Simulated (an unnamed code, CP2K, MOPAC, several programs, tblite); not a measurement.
Energy against volume for a 10-atom cell of Na3YCl6 (R-3) from a materials database, at fixed shape and fractional coordinates, computed by several methods (PBE and r2SCAN, where shown, with plane waves in the unnamed code); the cell shown is that of r2SCAN. With free coordinates or axes held, a curve is too stiff, and on another method's shape its minimum isn't the method's own volume. It is trigonal, R-3 (No. 148); conventional cell a = 7.004 Å, c = 18.751 Å, 26.55 Å³ an atom. Around Na lie 6 Cl at 2.74–2.95 Å; around Na lie 6 Cl at 2.80 Å; around Y lie 6 Cl at 2.64 Å; around Cl lie 1 Y at 2.64 Å and 3 Na at 2.74–2.95 Å. The values are computed, spin-unpolarised, and not measurements. Energies count from each curve's lowest point; fits are third-order Birch-Murnaghan.

```cif
data_structure
_symmetry_space_group_name_H-M 'R-3:H'
_symmetry_Int_Tables_number 148
_cell_length_a 7.0041
_cell_length_b 7.0041
_cell_length_c 18.7514
_cell_angle_alpha 90.000
_cell_angle_beta 90.000
_cell_angle_gamma 120.000
_cell_volume 796.64
loop_
_atom_site_label
_atom_site_type_symbol
_atom_site_symmetry_multiplicity
_atom_site_Wyckoff_symbol
_atom_site_fract_x
_atom_site_fract_y
_atom_site_fract_z
_atom_site_occupancy
Na1 Na 6 c 0.66667 0.33333 0.13680 1
Na2 Na 3 b 0.33333 0.66667 0.16667 1
Y1 Y 3 a 0.00000 0.00000 0.00000 1
Cl1 Cl 18 f 0.97603 0.35468 0.24732 1
```

light PBE (260 eV, its own mesh), on the shape of the cell shown:
```csv
V (Å³/atom),E (meV/atom)
24.430,38.89
25.493,12.97
26.555,0.00
27.617,1.87
28.679,9.10
29.741,22.48
```
The points scatter about a smooth fit, as a low cutoff and a light mesh can make them, so no fit is quoted.

PBE/DZVP (CP2K), on the shape of the cell shown:
```
V (Å³/atom)  E (meV/atom)
     23.368         70.83
     24.962         20.58
     26.555          0.00
     28.148          2.01
     29.741         18.39
```
V₀ = 27.20 Å³ an atom and B₀ = 32 GPa.

Q: PM7 (MOPAC), on the shape of the cell shown, as a cluster of 120 atoms at the zone centre, gives
```csv
V (Å³/atom),E (meV/atom)
23.368,124.49
24.962,42.96
26.555,4.27
28.148,0.00
29.741,22.83
```
What equilibrium volume and bulk modulus follow?

A: V₀ = 27.57 Å³ an atom and B₀ = 51 GPa.

GFN1-xTB (tblite), on the shape of the cell shown, as a cluster of 120 atoms at the zone centre:
```tsv
V (Å³/atom)	E (meV/atom)
23.368	0.00
24.962	18.70
26.555	51.63
28.148	94.43
29.741	144.10
```
The lowest point is an end point, so the minimum isn't bracketed.

r2SCAN, on the shape of its own relaxed cell:
```csv
V (Å³/atom),E (meV/atom)
24.962,11.44
25.758,2.69
26.555,0.00
27.351,2.45
28.148,9.27
```
V₀ = 26.55 Å³ an atom and B₀ = 34 GPa.

Wall times, where recorded: PBE single point in the unnamed code (6 runs, 10 atoms), 1.7 to 3.2 s each on 2 threads; r2SCAN single point in the unnamed code (5 runs, 10 atoms), 23 to 28 s each on 2 threads. They ran on Arm Neoverse N1. The hosts were shared, so the times are rough. The unnamed code was a development build.
